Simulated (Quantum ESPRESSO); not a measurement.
The system is AlAs.

```
As Al
1.0
     0.00000    2.83040    2.83040
     2.83040    0.00000    2.83040
     2.83040    2.83040    0.00000
As Al
1 1
Direct
  0.74036 0.74824 0.74989
  0.99128 0.00981 0.00460
```

The cell isn't the ideal one: atoms moved at random, drawn with an rms of 0.05 Å.

- Program: Quantum ESPRESSO 7.5
- Task: relaxation of the atoms
- Functional: PBEsol
- Potentials or basis: PseudoDojo 0.4 FR PBEsol standard
- Cutoff: 1143 eV
- Density cutoff: 4572 eV
- k mesh: 3 × 3 × 3
- Occupations: fixed
- Spin: spin-orbit coupling, no magnetisation

At the start: volume 22.67 Å³/atom.

Problem. Where does the relaxation end?

Solution. Over 5 steps the energy falls by 8.2 meV/atom; space group F-43m (No. 216, to 0.05 Å).

Step by step:
| step | energy change (eV) | largest force (eV/Å) |
| --- | --- | --- |
| 1 | 0.0000 | 0.5356 |
| 2 | -0.0097 | 0.3454 |
| 3 | -0.0155 | 0.1304 |
| 4 | -0.0164 | 0.0091 |
| 5 | -0.0164 | 0.0043 |

Final structure:
```cif
data_structure
_symmetry_space_group_name_H-M 'P 1'
_symmetry_Int_Tables_number 1
_cell_length_a 4.0028
_cell_length_b 4.0028
_cell_length_c 4.0028
_cell_angle_alpha 60.000
_cell_angle_beta 60.000
_cell_angle_gamma 60.000
_cell_volume 45.35
loop_
_atom_site_label
_atom_site_type_symbol
_atom_site_fract_x
_atom_site_fract_y
_atom_site_fract_z
_atom_site_occupancy
As1 As 0.74077 0.75408 0.75222 1
Al1 Al 0.99087 0.00397 0.00227 1
```

Caveat: the k mesh is coarse (spacing up to 0.64 Å⁻¹), so the values aren't converged.

The PBEsol relaxation with spin-orbit coupling behind this (2 atoms in its input) took 3.6 min (wall time) on one thread of Arm Neoverse V1. Command: `OMP_NUM_THREADS=1 pw.x -in pw.in > pw.out`. The host was shared with other jobs.
